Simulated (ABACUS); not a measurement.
Write the native input for ABACUS 3.10.1 that does the following.

```yaml
Task: single point
Functional: PBEsol
Potentials_or_basis: PseudoDojo NC SR 0.4.1 PBEsol standard
Cutoff: 1143 eV
Density_cutoff: 4572 eV
Basis: plane waves
k_mesh: 8 × 8 × 4
Occupations: fermi-dirac, width 0.05 eV
Spin: no spin polarisation
Radial_cutoff_of_the_potentials_pseudo_rcut: 7 bohr
SCF_threshold_on_the_density: 1e-08
Max_SCF_steps: 100
Eigensolver: dav
Mixing: broyden
Mixing_share: 0.7
Symmetry_key: 1
Bands: 34
```

GaAs:

```
As Ga
1.0
     3.99359    0.00000    0.00000
    -1.99680    3.45855    0.00000
     0.00000    0.00000    6.58611
As Ga
2 2
Direct
  0.66667 0.33333 0.87402
  0.33333 0.66667 0.37402
  0.66667 0.33333 0.49998
  0.33333 0.66667 0.99998
```

Measurements of this composition are mostly on another form, of space group No. 216.

The input as run:

INPUT

```
INPUT_PARAMETERS
suffix              GaAs
calculation         scf
basis_type          pw
pseudo_dir          ./
symmetry            1
dft_functional      pbesol
ecutwfc             84
pseudo_rcut         7
nspin               1
nbands              34
ks_solver           dav
smearing_method     fd
smearing_sigma      0.00367493
scf_thr             1e-08
scf_nmax            100
mixing_type         broyden
mixing_beta         0.7
cal_force           1
cal_stress          1
out_chg             1
out_pot             2
out_elf             1
```

STRU

```
ATOMIC_SPECIES
As 74.9216 As.upf
Ga 69.7230 Ga.upf

LATTICE_CONSTANT
1.8897261246

LATTICE_VECTORS
3.9935904432 0.0000000000 0.0000000000
-1.9967952216 3.4585507761 0.0000000000
0.0000000000 0.0000000000 6.5861091900

ATOMIC_POSITIONS
Direct

As
0.0
2
0.6666666667 0.3333333333 0.8740159000 1 1 1
0.3333333333 0.6666666667 0.3740159000 1 1 1

Ga
0.0
2
0.6666666667 0.3333333333 0.4999841000 1 1 1
0.3333333333 0.6666666667 0.9999841000 1 1 1
```

KPT

```
K_POINTS
0
Gamma
8 8 4 0 0 0
```

Potentials or basis: PseudoDojo NC SR 0.4.1 PBEsol standard, plane waves.

Launch:

```console
$ OMP_NUM_THREADS=1 mpirun -np 4 abacus > log
```

It gave:

```yaml
Pressure: -0.2 GPa
Largest_force: 0.006 eV/Å
Band_gap_on_the_k_mesh: 0.40 eV, direct
```

Run time: 44 s on 4 MPI ranks on AMD EPYC 7R43 64-Core Processor (Zen 3) (shared host), peak memory 0.44 GiB a rank.
